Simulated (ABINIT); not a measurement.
# Si (R-3) in ABINIT: relaxation of cell and atoms with LDA

Aim: the relaxation of cell and atoms of Si with LDA.

All numbers are computed with ABINIT 10.8.3 (patched build); they aren't measurements. Logs are shortened: lines on timing, memory, paths and dates and some standing lists are left out, and cuts for length are marked. The log counts tension as positive stress, the text compression.

### Step 1. The structure

Symmetry: R-3, No. 148, trigonal system. The conventional cell has a = 9.426 Å, b = 9.426 Å, c = 5.652 Å, α = 90.00°, β = 90.00°, γ = 120.00°. Around Si (site symmetry 1) lie 4 Si at 2.34 to 2.38 Å. Around Si (site symmetry 3) lie 4 Si at 2.38 to 2.41 Å.

This isn't the form of Si at room conditions, which is diamond.

### Step 2. Relaxation of cell and atoms, LDA

File run.abi:

```
# Pseudopotentials
pp_dirpath "./"
pseudos "Si.LDA_PW-JTH.xml"

# Structure
acell 3*1.0
rprim
     8.9067238337     5.1422994030     3.5602419412
    -8.9067238337     5.1422994030     3.5602419412
     0.0000000000   -10.2845988060     3.5602419412
ntypat 1
znucl 14
natom 8
typat 1 1 1 1 1 1 1 1
xred
     0.5187605000     0.0171024200     0.7149106100
     0.2871548500     0.2871548500     0.2871548500
     0.7149106100     0.5187605000     0.0171024200
     0.4812395000     0.9828975800     0.2850893900
     0.2850893900     0.4812395000     0.9828975800
     0.7128451500     0.7128451500     0.7128451500
     0.9828975800     0.2850893900     0.4812395000
     0.0171024200     0.7149106100     0.5187605000
chkprim 0
chksymtnons 0
tolsym 1.0e-6

# Plane-wave basis
ecut 15.0
pawecutdg 30.0

# k points
kptopt 1
ngkpt 6 6 6
nshiftk 1
shiftk 0.0 0.0 0.0

# Exchange and correlation
ixc 7

# Bands and occupations
nband 21
occopt 3
tsmear 0.00183747

# SCF cycle
nstep 100
tolvrs 1.0e-9

# Output
iomode 3
prtwf 0
prtden 0
prteig 0
prtebands 0
enunit 2
prtvol 2

# Relaxation
ionmov 22
ntime 60
tolmxf 0.0005
optcell 2
dilatmx 1.08
ecutsm 0.5
```

Potentials or basis: JTH PAW LDA v2.0.

The run is started by

```
> mpirun --bind-to none -np 4 abinit run.abi > log 2>&1
```

run.abo:

```text
.Version 10.8.3 of ABINIT
 Symmetries : space group R-3 (#148); Bravais hR (rhombohedral)
================================================================================
 Values of the parameters that define the memory need of the present run
     intxc =       0    ionmov =      22      iscf =      17    lmnmax =       8
     lnmax =       4     mgfft =      45  mpssoang =       2    mqgrid =    3001
     natom =       8  nloc_mem =       2    nspden =       1   nspinor =       1
    nsppol =       1      nsym =       6    n1xccc =       1    ntypat =       1
    occopt =       3   xclevel =       1
       mpw =        3435          nfft =       91125          nkpt =          40
Pmy_natom=         2
 PAW method is used; the additional fine FFT grid is defined by:
   mgfftf=        60    nfftf =    216000
================================================================================
================================================================================

--------------------------------------------------------------------------------
------------- Echo of variables that govern the present computation ------------
--------------------------------------------------------------------------------
 -outvars: echo values of preprocessed input variables --------
            acell      1.0000000000E+00  1.0000000000E+00  1.0000000000E+00 Bohr
              amu      2.80855000E+01
          chkprim           0
      chksymtnons           0
          dilatmx      1.08000000E+00
             ecut      1.50000000E+01 Hartree
           ecutsm      5.00000000E-01 Hartree
           enunit           2
           ionmov          22
              ixc           7
         kptrlatt        6    0    0      0    6    0      0    0    6
          kptrlen      6.40843549E+01
            natom           8
            nband          21
            ngfft          45      45      45
          ngfftdg          60      60      60
             nkpt          40
            nstep         100
             nsym           6
            ntime          60
           ntypat           1
           occopt           3
          optcell           2
        pawecutdg      3.00000000E+01 Hartree
           prtden           0
        prtebands           0
           prteig           0
           prtvol           2
            prtwf           0
            rprim      8.9067238337E+00  5.1422994030E+00  3.5602419412E+00
                      -8.9067238337E+00  5.1422994030E+00  3.5602419412E+00
                       0.0000000000E+00 -1.0284598806E+01  3.5602419412E+00
          spgroup         148
           tolmxf      5.00000000E-04
           tolsym      1.00000000E-06
           tolvrs      1.00000000E-09
           tsmear      1.83747000E-03 Hartree
            typat      1  1  1  1  1  1  1  1
           useylm           1
           xangst      2.3644325578E+00 -2.4326282890E+00  2.3564559538E+00
                      -1.0192972086E-17 -7.3865366338E-18  1.6229982640E+00
                       9.2450161733E-01  3.2639728051E+00  2.3564559538E+00
                      -2.3644325578E+00  2.4326282890E+00  3.2955407441E+00
                      -9.2450161733E-01 -3.2639728051E+00  3.2955407441E+00
                       1.7000433258E-16  7.4726538457E-17  4.0289984339E+00
                       3.2889341752E+00  8.3134451612E-01  3.2955407441E+00
                      -3.2889341752E+00 -8.3134451612E-01  2.3564559538E+00
            xcart      4.4681299775E+00 -4.5970012324E+00  4.4530563804E+00
                      -1.9261925651E-17 -1.3958531257E-17  3.0670222218E+00
                       1.7470548597E+00  6.1680146841E+00  4.4530563804E+00
                      -4.4681299775E+00  4.5970012324E+00  6.2276694432E+00
                      -1.7470548597E+00 -6.1680146841E+00  6.2276694432E+00
                       3.2126162880E-16  1.4121269202E-16  7.6137036018E+00
                       6.2151848372E+00  1.5710134517E+00  6.2276694432E+00
                      -6.2151848372E+00 -1.5710134517E+00  4.4530563804E+00
             xred      5.1876050000E-01  1.7102420000E-02  7.1491061000E-01
                       2.8715485000E-01  2.8715485000E-01  2.8715485000E-01
                       7.1491061000E-01  5.1876050000E-01  1.7102420000E-02
                       4.8123950000E-01  9.8289758000E-01  2.8508939000E-01
                       2.8508939000E-01  4.8123950000E-01  9.8289758000E-01
                       7.1284515000E-01  7.1284515000E-01  7.1284515000E-01
                       9.8289758000E-01  2.8508939000E-01  4.8123950000E-01
[... 1849 lines left out ...]
   8.70481    8.90387    8.90387   11.08523   11.08523
 kpt#   2, nband= 21, wtk=  0.02778, kpt=  0.1667  0.0000  0.0000 (reduced coord)
  -5.86229   -1.95826   -1.60078   -1.20147   -0.91983    0.18429    0.51009    1.09145
   1.65326    2.28020    3.03246    3.28855    3.74175    4.85046    5.04036    5.88550
   8.96158    9.53023    9.59649   10.01514   10.20840
 kpt#   3, nband= 21, wtk=  0.02778, kpt=  0.3333  0.0000  0.0000 (reduced coord)
  -5.35642   -3.20954   -1.98862   -1.54994   -1.08009   -0.12683    1.01740    1.82982
   2.07345    3.35102    3.48046    3.98578    4.42155    4.67700    5.39791    5.91251
   7.82877    8.30370    8.89535    9.52111    9.77235
 kpt#   4, nband= 21, wtk=  0.01389, kpt=  0.5000  0.0000  0.0000 (reduced coord)
  -4.78066   -4.07493   -2.12636   -1.69112   -1.15406   -0.25155    1.62249    1.87840
   2.46562    2.60648    4.39863    4.43473    5.11045    5.16797    5.49867    5.84818
   6.82411    7.72197    8.95268    9.11648    9.13334
 kpt#   5, nband= 21, wtk=  0.02778, kpt=  0.1667  0.1667  0.0000 (reduced coord)
[... 128 lines left out ...]
  -4.68640   -3.16329   -2.65065   -2.45395   -1.77542   -0.49799    1.45495    2.31182
   2.60414    2.80375    4.83343    4.98857    5.26319    5.66834    5.83865    6.46472
   7.55656    8.04541    8.18313    9.16810   10.03567
 kpt#  38, nband= 21, wtk=  0.02778, kpt=  0.5000  0.5000  0.3333 (reduced coord)
  -3.92298   -3.86809   -3.02925   -2.35372   -1.44120   -1.39788    1.76106    2.53795
   3.43515    3.60664    4.05332    4.11609    5.14542    5.77624    6.58610    6.79960
   7.79201    8.62542    8.65037    9.08154    9.51473
 kpt#  39, nband= 21, wtk=  0.02778, kpt= -0.3333  0.5000  0.3333 (reduced coord)
  -4.13357   -3.60530   -2.82097   -2.55289   -1.70849   -1.20412    1.55807    2.39502
   3.66533    3.72012    4.16406    4.46003    4.94635    5.66415    6.25648    6.74016
   8.07220    8.44177    8.79241    8.88783    9.44750
 kpt#  40, nband= 21, wtk=  0.00463, kpt=  0.5000  0.5000  0.5000 (reduced coord)
  -3.49143   -3.49143   -3.24822   -2.53079   -2.04347   -2.04347    2.74238    3.46945
   3.46945    3.58931    3.94811    3.94811    4.40742    4.86738    7.17275    7.17275
   8.66570    9.45776    9.67015    9.67015    9.80706
 Total charge density [el/Bohr^3]
)     Maximum=    8.4480E-02  at reduced coord.    0.6000    0.2000    0.8333
)Next maximum=    8.4480E-02  at reduced coord.    0.1667    0.4000    0.8000
)     Minimum=   -3.1406E-02  at reduced coord.    0.2833    0.2833    0.2833
)Next minimum=   -3.1406E-02  at reduced coord.    0.7167    0.7167    0.7167
   Integrated=    3.2000E+01

--- !EnergyTerms
iteration_state     : {dtset: 1, itime: 9, icycle: 1, }
comment             : Components of total free energy in Hartree
kinetic             :  1.22219710957589E+01
hartree             :  1.34326849063193E+00
xc                  : -1.91859687153143E+01
Ewald energy        : -3.60907580822176E+01
psp_core            :  1.06370205467558E+00
local_psp           : -6.23747561733126E+00
PAW spherical_terms :  1.47612745762858E+01
internal            : -3.21239861975109E+01
'-kT*entropy'       : -8.31595724310857E-05
total_energy        : -3.21240693570834E+01
total_energy_eV     : -8.74140459068278E+02
...

--- !EnergyTermsDC
iteration_state     : {dtset: 1, itime: 9, icycle: 1, }
comment             : '"Double-counting" decomposition of free energy'
band_energy         :  1.76653051285917E+00
Ewald energy        : -3.60907580822176E+01
psp_core            :  1.06370205467558E+00
xc_dc               : -6.57583797543177E+00
PAW spherical_terms :  7.71237654756625E+00
internal            : -3.21239869425484E+01
'-kT*entropy'       : -8.31595724310857E-05
total_energy_dc     : -3.21240701021208E+01
total_energy_dc_eV  : -8.74140479341781E+02
...

--- !EnergyTermsWithPAWCore
iteration_state     : {dtset: 1, itime: 9, icycle: 1, }
comment             : 'Components of total free energy, including PAW core contributions'
Total energy        : -2.31228696080577E+03
Total energy DC     : -2.31228696155081E+03
Total energy (eV)   : -6.29205336020314E+04
Total energy DC (eV): -6.29205336223049E+04
...

 rms coord change=  5.9374E-03   atom, delta coord (reduced):
     1        0.006852734879      0.006370021902      0.006765838972
     2       -0.002774477042     -0.002774477042     -0.002774477042
     3        0.006765838972      0.006852734879      0.006370021902
     4       -0.006852734879     -0.006370021902     -0.006765838972
     5       -0.006765838972     -0.006852734879     -0.006370021902
     6        0.002774477042      0.002774477042      0.002774477042
     7       -0.006370021902     -0.006765838972     -0.006852734879
     8        0.006370021902      0.006765838972      0.006852734879

 Cartesian components of stress tensor (hartree/bohr^3)
  sigma(1 1)=  3.50561426E-06  sigma(3 2)=  0.00000000E+00
  sigma(2 2)=  3.50561425E-06  sigma(3 1)=  0.00000000E+00
  sigma(3 3)= -8.58375837E-07  sigma(2 1)=  0.00000000E+00

-Cartesian components of stress tensor (GPa)         [Pressure= -6.0341E-02 GPa]
- sigma(1 1)=  1.03138732E-01  sigma(3 2)=  0.00000000E+00
- sigma(2 2)=  1.03138732E-01  sigma(3 1)=  0.00000000E+00
- sigma(3 3)= -2.52542890E-02  sigma(2 1)=  0.00000000E+00

== END DATASET(S) ==============================================================
================================================================================

 -outvars: echo values of variables after computation  --------
            acell      1.0757236506E+01  1.0757236506E+01  1.0757236506E+01 Bohr
           etotal     -3.2124070102E+01
            fcart      4.8382460563E-04  1.4666861062E-04 -2.2246740397E-04
                      -1.3538314640E-20  1.5422146380E-20  4.9233567094E-05
                      -3.6893104555E-04  3.4567009414E-04 -2.2246740397E-04
                      -4.8382460563E-04 -1.4666861062E-04  2.2246740397E-04
                       3.6893104555E-04 -3.4567009414E-04  2.2246740397E-04
                      -1.3566739672E-20  1.1682907933E-20 -4.9233567094E-05
                       1.1489356008E-04  4.9233870476E-04  2.2246740397E-04
                      -1.1489356008E-04 -4.9233870476E-04 -2.2246740397E-04
            rprim      8.1854985963E-01  4.7258998180E-01  3.2654989879E-01
                      -8.1854985963E-01  4.7258998180E-01  3.2654989879E-01
                       0.0000000000E+00 -9.4517996360E-01  3.2654989879E-01
           strten      3.5056142618E-06  3.5056142549E-06 -8.5837583726E-07
                       0.0000000000E+00  0.0000000000E+00  0.0000000000E+00
           xangst      2.3397663575E+00 -2.4057676071E+00  2.3621945636E+00
                       2.2644070394E-16 -5.9424162867E-16  1.5858871398E+00
                       9.1357268458E-01  3.2291809081E+00  2.3621945636E+00
                      -2.3397663575E+00  2.4057676071E+00  3.2144460580E+00
                      -9.1357268458E-01 -3.2291809081E+00  3.2144460580E+00
                      -6.0842479961E-17  1.5782364509E-15  3.9907534818E+00
                       3.2533390421E+00  8.2341330098E-01  3.2144460580E+00
                      -3.2533390421E+00 -8.2341330098E-01  2.3621945636E+00
             xred      5.2561323488E-01  2.3472441902E-02  7.2167644897E-01
                       2.8438037296E-01  2.8438037296E-01  2.8438037296E-01
                       7.2167644897E-01  5.2561323488E-01  2.3472441902E-02
                       4.7438676512E-01  9.7652755810E-01  2.7832355103E-01
                       2.7832355103E-01  4.7438676512E-01  9.7652755810E-01
                       7.1561962704E-01  7.1561962704E-01  7.1561962704E-01
                       9.7652755810E-01  2.7832355103E-01  4.7438676512E-01
                       2.3472441902E-02  7.2167644897E-01  5.2561323488E-01
 Calculation completed.
```

Run time: 3.2 min. Hardware: 4 MPI ranks of Arm Neoverse V2, shared host; peak memory 0.52 GiB.

Results:

```yaml
Free_energy: -874.1405 eV
Relaxed_volume: 17.48 Å³/atom
Relaxed_cell: a = 5.692 Å, b = 5.692 Å, c = 5.692 Å, α = 109.88°, β = 109.88°, γ = 109.88°
Space_group_after_relaxing_to_0.05_Å: R-3 (No. 148)
Energy_gained_by_relaxing: 6.4 meV/atom
Ionic_steps: 9
Pressure_after_relaxing: -0.1 GPa
Largest_force_after_relaxing: 0.028 eV/Å
Band_gap_on_the_k_mesh: none (metal or under the smearing width)
Valence_electrons_inside_the_program's_atomic_spheres: Si 1.56, 1.55 (radii [1.0104] Å)
```

Forces on the atoms (eV/Å):
```
Si   0.025  0.008 -0.011
Si   0.000  0.000  0.003
Si  -0.019  0.018 -0.011
Si  -0.025 -0.008  0.011
Si   0.019 -0.018  0.011
Si   0.000  0.000 -0.003
Si   0.006  0.025  0.011
Si  -0.006 -0.025 -0.011
```

Step by step:
| step | energy change (eV) | largest force (eV/Å) | pressure (GPa) | volume (Å³) |
| --- | --- | --- | --- | --- |
| 1 | 0.0000 | 0.0785 | -2.77 | 144.98 |
| 2 | -0.0189 | 0.0984 | -1.99 | 143.76 |
| 3 | -0.0408 | 0.1390 | -0.01 | 140.12 |
| 4 | -0.0448 | 0.1073 | 0.43 | 139.89 |
| 5 | -0.0463 | 0.0635 | 0.06 | 140.28 |
| 6 | -0.0469 | 0.0550 | -0.02 | 140.33 |
| 7 | -0.0496 | 0.0436 | -0.23 | 140.30 |
| 8 | -0.0508 | 0.0443 | -0.25 | 140.13 |
| 9 | -0.0515 | 0.0284 | -0.06 | 139.81 |

Final structure:
```
CELL_PARAMETERS angstrom
4.65958 2.69021 1.85888
-4.65958 2.69021 1.85888
0.00000 -5.38042 1.85888
ATOMIC_POSITIONS crystal
Si 0.52561 0.02347 0.72168
Si 0.28438 0.28438 0.28438
Si 0.72168 0.52561 0.02347
Si 0.47439 0.97653 0.27832
Si 0.27832 0.47439 0.97653
Si 0.71562 0.71562 0.71562
Si 0.97653 0.27832 0.47439
Si 0.02347 0.72168 0.52561
```
